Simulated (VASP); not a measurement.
Set up this calculation in VASP 6.6.1, as the native input.

```yaml
Task: single point
Functional: LDA
Potentials_or_basis: VASP PAW LDA potentials, release 64 (Mg, Te)
Cutoff: 520 eV
k_mesh: 9 × 9 × 4
Occupations: gaussian, width 0.05 eV
Spin: no spin polarisation
Dipole_correction: no
Further_INCAR_settings: ALGO = Normal; EDIFF = 1e-06; NBANDS = 16
```

The structure of MgTe lies in POSCAR:

```
MgTe
1.0
    3.8056329958      0.0000000000      0.0000000000
   -1.9028164979      3.2957748518      0.0000000000
    0.0000000000      0.0000000000      6.2048024906
Mg Te
2 2
Direct
    0.0000000000      0.0000000000      0.5000000000
    0.0000000000      0.0000000000      0.0000000000
    0.3333333333      0.6666666667      0.2500000000
    0.6666666667      0.3333333333      0.7500000000
```

The cell comes from a database or a generator and needn't be the stable form of this composition.

The cell isn't the ideal one: strain -0.080 along x and y, -0.080 along z, atoms carried along.

These files were run (other wordings do the same):

INCAR

```
PREC = Accurate ; ENCUT = 520
EDIFF = 1E-6 ; ISMEAR = 0
SIGMA = 0.05 ; LREAL = False
LASPH = True ; NELM = 100
ALGO = Normal ; ISIF = 2
LWAVE = False ; LCHARG = False
GGA = CA ; NBANDS = 16
```

KPOINTS

```
Automatic mesh
0
Gamma
  9 9 4
```

Potentials or basis: VASP PAW LDA potentials, release 64 (Mg, Te).

The run is started by

```sh
$ cat potpaw_LDA.64/Mg/POTCAR potpaw_LDA.64/Te/POTCAR > POTCAR
$ mpirun -np 1 vasp_std > vasp.out
```

Results of the run:

The pressure is 22.6 GPa and the band gap on the k mesh is 0.63 eV, indirect (least direct gap 2.53 eV).

Caveat: so large a pressure means that the cell lies far from this level's equilibrium, or that cutoff or potentials fall short; spin-orbit coupling is left out, which moves the levels of the heavy elements; an odd mesh through Γ misses points on the zone boundary, where band edges often lie.

Run time: 30 s on 1 thread of Intel(R) Xeon(R) Platinum 8259CL CPU @ 2.50GHz (Skylake/Cascade Lake), on a shared host, peak memory 0.18 GiB.
